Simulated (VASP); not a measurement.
# MgSe (P6_3mc) in VASP: a series of runs

Runs on MgSe. Level: PBE. Tasks: single point.

Program: VASP 6.6.1. These are calculated values, not measurements. Logs are shortened: lines on timing, memory, paths and dates and some standing lists are left out, and cuts for length are marked.

## (1) The crystal as given

Symmetry: P6_3mc, No. 186, hexagonal system. Conventional cell: a = 4.221 Å, b = 4.221 Å, c = 6.817 Å, α = 90.00°, β = 90.00°, γ = 120.00°. Se (site symmetry 3m) is surrounded by 4 Mg at 2.57 to 2.58 Å. Mg (site symmetry 3m) has 4 Se at 2.57 to 2.58 Å as nearest neighbours.

The cell comes from a database or a generator and needn't be the stable form of this composition.

## (2) Single point, PBE

The input, INCAR:

```
SYSTEM = MgSe
ADDGRID = .FALSE. ; ALGO = Normal
EDIFF = 1E-6 ; ENCUT = 500
GGA = PE ; ISIF = 2
ISMEAR = 0 ; LASPH = .TRUE.
LCHARG = .FALSE. ; LREAL = .FALSE.
LWAVE = .FALSE. ; NELM = 100
PREC = Accurate ; SIGMA = 0.05
```

The input, KPOINTS:

```
k-points
0
G
  3 3 2
  0 0 0
```

The input, POSCAR:

```
MgSe
1.0
    4.2214672133      0.0000000000      0.0000000000
   -2.1107336067      3.6558978480      0.0000000000
    0.0000000000      0.0000000000      6.8167178300
Se Mg
2 2
Direct
    0.3398470000      0.6634940000      0.3794540000
    0.6468560000      0.3328800000      0.8660730000
    0.3043360000      0.6573610000      1.0093390000
    0.6773910000      0.3425870000      0.4912820000
```

Potentials or basis: VASP PAW PBE potentials, release 64 (Se, Mg).

The run is started by

```bash
$ cat potpaw_PBE.64/Se/POTCAR potpaw_PBE.64/Mg/POTCAR > POTCAR
$ mpirun -np 1 vasp_std > vasp.out
```

OUTCAR:

```text
SYSTEM = MgSe
   EDIFF = 1E-6
   ENCUT = 500
   GGA = PE
   ISIF = 2
   ISMEAR = 0
   LASPH = .TRUE.
   LREAL = .FALSE.
   NELM = 100
   PREC = Accurate

 Found     10 irreducible k-points:

 Following reciprocal coordinates:
            Coordinates               Weight
  0.000000  0.000000  0.000000      1.000000
  0.333333  0.000000  0.000000      2.000000
  0.000000  0.333333  0.000000      2.000000
 -0.333333  0.333333  0.000000      2.000000
  0.333333  0.333333  0.000000      2.000000
  0.000000  0.000000  0.500000      1.000000
   k-points           NKPTS =     10   k-points in BZ     NKDIM =     10   number of bands    NBANDS=     12
   number of dos      NEDOS =    301   number of ions     NIONS =      4
   total plane-waves  NPLWV =  51200
   dimension x,y,z NGX =    32 NGY =   32 NGZ =   50
   dimension x,y,z NGXF=    64 NGYF=   64 NGZF=  100
   ions per type =               2   2
   NGX,Y,Z   is equivalent  to a cutoff of  12.60, 12.60, 12.19 a.u.
   NGXF,Y,Z  is equivalent  to a cutoff of  25.20, 25.20, 24.39 a.u.
 SYSTEM =  MgSe
   PREC   = accura    normal or accurate (medium, high low for compatibility)
   ISTART =      0    job   : 0-new  1-cont  2-samecut
   ICHARG =      2    charge: 1-file 2-atom 10-const
   ISPIN  =      1    spin polarized calculation?
   LNONCOLLINEAR =      F non collinear calculations
   LSORBIT =      F    spin-orbit coupling
   LASPH  =      T    aspherical Exc in radial PAW
   ENCUT  =  500.0 eV  36.75 Ry    6.06 a.u.   7.70  7.70 12.43*2*pi/ulx,y,z
   NELM   =    100;   NELMIN=  2; NELMDL= -5     # of ELM steps
   EDIFF  = 0.1E-05   stopping-criterion for ELM
   LREAL  =      F    real-space projection
   EDIFFG = 0.1E-04   stopping-criterion for IOM
   NSW    =      0    number of steps for IOM
   IBRION =     -1    ionic relax: 0-MD 1-quasi-New 2-CG
   NFREE  =      0    steps in history (QN), initial steepest desc. (CG)
   ISIF   =      2    stress and relaxation
   ISYM   =      2    0-nonsym 1-usesym 2-fastsym
   POTIM  = 0.5000    time-step for ionic-motion
   TEBEG  =    0.0;   TEEND  =   0.0 temperature during run
   PSTRESS=    0.0 pullay stress
   NELECT =      16.0000    total number of electrons
   NUPDOWN=      -1.0000    fix difference up-down
   EMIN   =  10.00;   EMAX   =-10.00  energy-range for DOS
   EFERMI =   0.00;   METHOD = LEGACY
   ISMEAR =     0;   SIGMA  =   0.05  broadening in eV -4-tet -1-fermi 0-gaus
   EFERMI_NEDOS =   21; number of points for ismear=-14 and -15
   IALGO  =     38    algorithm
   IMIX   =      4    mixing-type and parameters
     AMIX     =   0.40;   BMIX     =  1.00
     AMIX_MAG =   1.60;   BMIX_MAG =  1.00
  volume/ion in A,a.u.               =      26.30       177.49
  Fermi-wavevector in a.u.,A,eV,Ry     =   0.873851  1.651338 10.389613  0.763615
  Thomas-Fermi vector in A             =   1.993299
   LORBIT       =      0    0 simple, 1 ext, 2 COOP (PROOUT), +10 PAW based schemes
   GGA     = PE    functional components
   LHFCALC =     F    Hartree Fock is set to
   AEXX    =    0.0000 exact exchange contribution
   IVDW    =     0    specifies the selected vdW correction
   LEPSILON=     F    determine dielectric tensor
   LRPA    =     F    only Hartree local field effects (RPA)
 non-spin polarized calculation
 Gauss-broadening in eV      SIGMA  =   0.05
  energy-cutoff  :      500.00
  volume of cell :      105.20
 maximum number of plane-waves:      2719
   NGX = 15   NGY = 15   NGZ = 25

 number of electron      15.9999999 magnetization

 Free energy of the ion-electron system (eV)
  ---------------------------------------------------
  ext. energy  EPLUGINS =         0.00000000
  ---------------------------------------------------
  free energy    TOTEN  =       -14.87607694 eV

  energy without entropy =      -14.87607694  energy(sigma->0) =      -14.87607694

 E-fermi :   1.1588     XC(G=0):  -8.1606

 val. band max:        0.8975474085   @ k =   0.0000   0.0000   0.0000
 cond. band min:       3.3694647723   @ k =   0.0000   0.0000   0.0000
 fundamental gap:      2.4719173638
 Fermi energy:         1.1587530993

 k-point     1 :       0.0000    0.0000    0.0000
  band No.  band energies     occupation
      1     -10.9688      2.00000
      2     -10.2458      2.00000
      3      -2.5525      2.00000
      4       0.1161      2.00000
      5       0.2212      2.00000
      6       0.7104      2.00000
      7       0.7933      2.00000
      8       0.8975      2.00000
      9       3.3695      0.00000
     10       4.7075      0.00000
     11       7.4320      0.00000
     12       7.6128      0.00000

 k-point     2 :       0.3333    0.0000    0.0000
  band No.  band energies     occupation
      1     -10.6239      2.00000
      2     -10.0683      2.00000
      3      -2.0392      2.00000
      4      -1.6597      2.00000
      5      -1.1643      2.00000
      6      -0.3437      2.00000
      7       0.2313      2.00000
      8       0.5699      2.00000
      9       5.1568      0.00000
     10       5.5326      0.00000
     11       6.0338      0.00000
     12       7.7453      0.00000

 k-point     3 :       0.0000    0.3333    0.0000
  band No.  band energies     occupation
      1     -10.6246      2.00000
      2     -10.0740      2.00000
      3      -1.9739      2.00000
      4      -1.6394      2.00000
      5      -1.1276      2.00000
      6      -0.3952      2.00000
      7       0.2047      2.00000
      8       0.5018      2.00000
      9       5.1096      0.00000
     10       5.5112      0.00000
     11       6.1847      0.00000
     12       7.7818      0.00000

 k-point     4 :      -0.3333    0.3333    0.0000
  band No.  band energies     occupation
      1     -10.6162      2.00000
      2     -10.0795      2.00000
      3      -1.9735      2.00000
      4      -1.6523      2.00000
      5      -1.1804      2.00000
      6      -0.3363      2.00000
      7       0.1496      2.00000
      8       0.5336      2.00000
      9       5.1310      0.00000
     10       5.5594      0.00000
     11       6.3792      0.00000
     12       7.7641      0.00000

 k-point     5 :       0.3333    0.3333    0.0000
  band No.  band energies     occupation
      1     -10.4100      2.00000
      2     -10.0022      2.00000
      3      -1.8690      2.00000
      4      -1.6926      2.00000
      5      -1.3783      2.00000
      6      -0.7791      2.00000
      7      -0.5438      2.00000
      8      -0.5007      2.00000
      9       5.0517      0.00000
     10       7.4028      0.00000
     11       7.5611      0.00000
     12       7.5917      0.00000

 k-point     6 :       0.0000    0.0000    0.5000
  band No.  band energies     occupation
      1     -10.8372      2.00000
      2     -10.4185      2.00000
      3      -1.3928      2.00000
      4      -1.2087      2.00000
      5       0.1931      2.00000
      6       0.2937      2.00000
      7       0.7151      2.00000
      8       0.7928      2.00000
      9       4.7664      0.00000
     10       5.0775      0.00000
     11       7.4418      0.00000
     12       7.5285      0.00000

 [... further k-points ...]

------------------------ aborting loop because EDIFF is reached ----------------------------------------

  FORCE on cell =-STRESS in cart. coord.  units (eV):
  Direction    XX          YY          ZZ          XY          YZ          ZX
  --------------------------------------------------------------------------------------
  -------------------------------------------------------------------------------------
  Total        1.2001463      0.5197738      0.9879639     -0.0930810     -0.0610034      0.0995790
  in kB       18.2772971      7.9157516     15.0459238     -1.4175516     -0.9290338      1.5165107
  external PRESSURE =      13.7463242 kB  Pullay stress =       0.0000000 kB

 VOLUME and BASIS-vectors are now :
 -----------------------------------------------------------------------------
  energy-cutoff  :      500.00
  volume of cell :      105.20
      direct lattice vectors                 reciprocal lattice vectors
     4.221467213  0.000000000  0.000000000     0.236884464  0.136765309  0.000000000
    -2.110733607  3.655897848  0.000000000     0.000000000  0.273530619  0.000000000
     0.000000000  0.000000000  6.816717830     0.000000000  0.000000000  0.146698165

 POSITION                                       TOTAL-FORCE (eV/Angst)
 -----------------------------------------------------------------------------------
      0.03419      2.42567      2.58663        -0.098699      0.229274     -0.048212
      2.02806      1.21698      5.90378        -0.040228     -0.114486      0.500558
     -0.10277      2.40324      0.06366         0.101321      0.120831     -0.630352
      2.13647      1.25246      3.34893         0.037606     -0.235619      0.178006
 -----------------------------------------------------------------------------------
    total drift:                                0.000016      0.000016     -0.000188

  FREE ENERGIE OF THE ION-ELECTRON SYSTEM (eV)
  ---------------------------------------------------
  free  energy   TOTEN  =       -14.8760769366 eV

  energy  without entropy=      -14.8760769366  energy(sigma->0) =      -14.87607694
```

Wall time 14 s (1 thread of Intel Xeon Platinum 8259CL at 2.50GHz (Skylake/Cascade Lake), shared host); peak memory 0.21 GiB.

The run converged, but some of its settings lie outside the range that counts as converged, so its numbers aren't taken as properties of the crystal.

What came out:

```
Free energy            : -14.8761 eV
Pressure               : 1.4 GPa
Largest force          : 0.650 eV/Å
Band gap on the k mesh : 2.47 eV, direct
```

Caveat: the k mesh is coarse (spacing up to 0.57 Å⁻¹), so the values aren't converged.

## (3) Single point, PBE

Changes to INCAR since step 2:

```diff
@@ -2,3 +2,3 @@
 ADDGRID = .FALSE. ; ALGO = Normal
-EDIFF = 1E-6 ; ENCUT = 500
+EDIFF = 1E-6 ; ENCUT = 350
 GGA = PE ; ISIF = 2
```

The input, KPOINTS:

```
k-points
0
G
  4 4 2
  0 0 0
```

The input, POSCAR:

```
MgSe
1.0
    4.2214672133      0.0000000000      0.0000000000
   -2.1107336067      3.6558978480      0.0000000000
    0.0000000000      0.0000000000      6.8167178300
Se Mg
2 2
Direct
    0.3333333333      0.6666666667      0.3766877600
    0.6666666667      0.3333333333      0.8766877600
    0.3333333333      0.6666666667      0.9983122400
    0.6666666667      0.3333333333      0.4983122400
```

Potentials or basis: VASP PAW PBE potentials, release 64 (Se, Mg).

The run is started by

```bash
$ cat potpaw_PBE.64/Se/POTCAR potpaw_PBE.64/Mg/POTCAR > POTCAR
$ mpirun -np 1 vasp_std > vasp.out
```

OUTCAR:

```text
SYSTEM = MgSe
   EDIFF = 1E-6
   ENCUT = 350
   GGA = PE
   ISIF = 2
   ISMEAR = 0
   LASPH = .TRUE.
   LREAL = .FALSE.
   NELM = 100
   PREC = Accurate

 Found      8 irreducible k-points:

 Following reciprocal coordinates:
            Coordinates               Weight
  0.000000  0.000000  0.000000      1.000000
  0.250000  0.000000  0.000000      6.000000
  0.500000  0.000000  0.000000      3.000000
  0.250000  0.250000  0.000000      6.000000
  0.000000  0.000000  0.500000      1.000000
  0.250000  0.000000  0.500000      6.000000
   k-points           NKPTS =      8   k-points in BZ     NKDIM =      8   number of bands    NBANDS=     12
   number of dos      NEDOS =    301   number of ions     NIONS =      4
   total plane-waves  NPLWV =  32928
   dimension x,y,z NGX =    28 NGY =   28 NGZ =   42
   dimension x,y,z NGXF=    56 NGYF=   56 NGZF=   84
   ions per type =               2   2
   NGX,Y,Z   is equivalent  to a cutoff of  11.03, 11.03, 10.24 a.u.
   NGXF,Y,Z  is equivalent  to a cutoff of  22.05, 22.05, 20.49 a.u.
 SYSTEM =  MgSe
   PREC   = accura    normal or accurate (medium, high low for compatibility)
   ISTART =      0    job   : 0-new  1-cont  2-samecut
[... 75 lines left out ...]
     10       4.6525      0.00000
     11       7.5276      0.00000
     12       7.5276      0.00000
[... 61 lines left out ...]
 k-point     6 :       0.2500    0.0000    0.5000
  band No.  band energies     occupation
      1     -10.4824      2.00000
      2     -10.4824      2.00000
      3      -1.6758      2.00000
      4      -1.6758      2.00000
      5      -0.1975      2.00000
      6      -0.1975      2.00000
      7       0.1379      2.00000
      8       0.1379      2.00000
      9       5.4856      0.00000
     10       5.4856      0.00000
     11       6.8256      0.00000
     12       6.8256      0.00000

 [... further k-points ...]

------------------------ aborting loop because EDIFF is reached ----------------------------------------

  FORCE on cell =-STRESS in cart. coord.  units (eV):
  Direction    XX          YY          ZZ          XY          YZ          ZX
  --------------------------------------------------------------------------------------
  -------------------------------------------------------------------------------------
  Total        0.7719613      0.7719613      0.6432344     -0.0000000      0.0000000      0.0000000
  in kB       11.7563718     11.7563718      9.7959614     -0.0000000      0.0000000      0.0000000
  external PRESSURE =      11.1029017 kB  Pullay stress =       0.0000000 kB

 VOLUME and BASIS-vectors are now :
 -----------------------------------------------------------------------------
  energy-cutoff  :      350.00
  volume of cell :      105.20
      direct lattice vectors                 reciprocal lattice vectors
     4.221467213  0.000000000  0.000000000     0.236884464  0.136765309  0.000000000
    -2.110733607  3.655897848  0.000000000     0.000000000  0.273530619  0.000000000
     0.000000000  0.000000000  6.816717830     0.000000000  0.000000000  0.146698165

 POSITION                                       TOTAL-FORCE (eV/Angst)
 -----------------------------------------------------------------------------------
     -0.00000      2.43727      2.56777         0.000000      0.000000      0.010862
      2.11073      1.21863      5.97613         0.000000      0.000000      0.010862
     -0.00000      2.43727      6.80521         0.000000     -0.000000     -0.010862
      2.11073      1.21863      3.39685        -0.000000      0.000000     -0.010862
 -----------------------------------------------------------------------------------
    total drift:                               -0.000000     -0.000000     -0.000389

  FREE ENERGIE OF THE ION-ELECTRON SYSTEM (eV)
  ---------------------------------------------------
  free  energy   TOTEN  =       -15.0296764902 eV

  energy  without entropy=      -15.0296764902  energy(sigma->0) =      -15.02967649
```

OSZICAR:

```text
N       E                     dE             d eps       ncg     rms          rms(c)
DAV:   1     0.536758346524E+02    0.53676E+02   -0.47313E+03   192   0.769E+02
DAV:   2    -0.112041965717E+02   -0.64880E+02   -0.59877E+02   276   0.133E+02
DAV:   3    -0.156828816470E+02   -0.44787E+01   -0.44639E+01   244   0.420E+01
DAV:   4    -0.157297769336E+02   -0.46895E-01   -0.46886E-01   224   0.523E+00
DAV:   5    -0.157303698219E+02   -0.59289E-03   -0.59271E-03   248   0.580E-01    0.425E+00
DAV:   6    -0.150873208015E+02    0.64305E+00   -0.11538E+00   192   0.533E+00    0.268E+00
DAV:   7    -0.150173775455E+02    0.69943E-01   -0.42464E-01   228   0.333E+00    0.137E+00
DAV:   8    -0.150290506799E+02   -0.11673E-01   -0.16827E-02   192   0.965E-01    0.259E-01
DAV:   9    -0.150290481932E+02    0.24867E-05   -0.22166E-04   248   0.112E-01    0.170E-01
DAV:  10    -0.150297359451E+02   -0.68775E-03   -0.17117E-03   196   0.247E-01    0.930E-02
DAV:  11    -0.150296729995E+02    0.62946E-04   -0.14681E-04   228   0.631E-02    0.303E-02
DAV:  12    -0.150296762242E+02   -0.32247E-05   -0.37983E-05   204   0.339E-02    0.938E-03
DAV:  13    -0.150296764902E+02   -0.26602E-06   -0.14469E-06   184   0.759E-03
   1 F= -.15029676E+02 E0= -.15029676E+02  d E =-.701295E-14
```

Run time: 9.9 s. Hardware: 1 thread of Intel Xeon Platinum 8259CL at 2.50GHz (Skylake/Cascade Lake), shared host; peak memory 0.17 GiB.

These settings aren't checked as converged: the numbers below hold their error.

What came out:

```
Free energy            : -15.0297 eV
Pressure               : 1.1 GPa
Largest force          : 0.011 eV/Å
Band gap on the k mesh : 2.66 eV, direct
```

Caveat: the k mesh is coarse (spacing up to 0.46 Å⁻¹), so the values aren't converged.

## (4) Single point, PBE

INCAR is that of step 3.

KPOINTS is that of step 3.

The input, POSCAR:

```
MgSe
1.0
    4.2214672133      0.0000000000      0.0000000000
   -2.1107336067      3.6558978480      0.0000000000
    0.0000000000      0.0000000000      6.8167178300
Se Mg
2 2
Direct
    0.3398470000      0.6634940000      0.3794540000
    0.6468560000      0.3328800000      0.8660730000
    0.3043360000      0.6573610000      1.0093390000
    0.6773910000      0.3425870000      0.4912820000
```

The run is started by

```bash
$ cat potpaw_PBE.64/Se/POTCAR potpaw_PBE.64/Mg/POTCAR > POTCAR
$ mpirun -np 1 vasp_std > vasp.out
```

It took 16 s on 1 thread of Intel Xeon Platinum 8259CL at 2.50GHz (Skylake/Cascade Lake), shared host; peak memory 0.17 GiB.

These settings aren't checked as converged: the numbers below hold their error.

Results:

```
Free energy            : -14.9713 eV
Pressure               : 1.1 GPa
Largest force          : 0.644 eV/Å
Band gap on the k mesh : 2.48 eV, direct
```

Caveat: the k mesh is coarse (spacing up to 0.46 Å⁻¹), so the values aren't converged.
